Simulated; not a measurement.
# Ge: equation of state with BLYP

Ge:

```
Ge
1.0
     0.00000    2.82891    2.82891
     2.82891    0.00000    2.82891
     2.82891    2.82891    0.00000
Ge
2
Direct
  0.75000 0.75000 0.75000
  0.50000 0.50000 0.50000
```

```json
{
 "Program": "unnamed code",
 "Task": "equation of state",
 "Functional": "BLYP",
 "Potentials or basis": "all-electron LAPW, non-relativistic",
 "Basis error allowed": "0.001 eV/atom",
 "k mesh": "8 × 8 × 8",
 "Occupations": "cold, width 0.05 eV",
 "Spin": "collinear spin, antiferromagnetic start",
 "Starting moments": "[0.5, -0.5] μB"
}
```

- Equilibrium volume: 25.36 Å³/atom (rough: see the caveat)
- Bulk modulus: 50 GPa (rough)

Energy against volume, from the lowest point:
| volume (Å³/atom) | energy (meV/atom) |
| --- | --- |
| 21.281 | 133.70 |
| 21.733 | 98.23 |
| 22.186 | 68.80 |
| 22.639 | 44.78 |
| 23.092 | 25.65 |
| 23.545 | 10.89 |
| 23.997 | 0.00 |

All runs of the series together: 5.7 min on 1 thread of Arm Neoverse V1 (shared host).

Caveat: the minimum lies near or beyond the end of the volumes run; relativity is left out, which matters for the heavier elements; the starting moments weren't kept.
